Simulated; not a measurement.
A plane-wave DFT run (scalar-relativistic PAW potentials unless the input names others): input and command.

```yaml
crystal:
  lattice:
    - [0.0, 3.833358586, 3.833358586]
    - [3.833358586, 0.0, 3.833358586]
    - [3.833358586, 3.833358586, 0.0]
  atoms:
    - { symbol: K, position: [0.25, 0.25, 0.25] }
    - { symbol: K, position: [0.75, 0.75, 0.75] }
    - { symbol: Se, position: [0.0, 0.0, 0.0] }
basis:
  ecutwfc: 420
kpoints:
  mp_grid: { grid: [6, 6, 6] }
hamiltonian:
  xc: pbe
scf:
  occupations: { method: gaussian, width: 0.02 }
  max_iter: 2.5
output:
  forces: true
  eigenvalues: true
  stress: true
```

```bash
dft run input.yaml --threads 1 --pin off --max-ram 2560MiB --backend cpu --events-out ev --progress --plain --runs-dir out
```

Problem. What will the program do with this input?

Solution. The program refuses it, because of a value of the wrong type (scf.max_iter: not typed → 2.5). Without that key it is accepted.

Abridged log:
```
Error: YAML parse error: error: line 18 column 13: invalid u64
  --> <input>:18:13
   |
16 | scf:
17 |   occupations: { method: gaussian, width: 0.02 }
18 |   max_iter: 2.5
   |             ^ invalid u64
19 | output:
20 |   forces: true
   |
```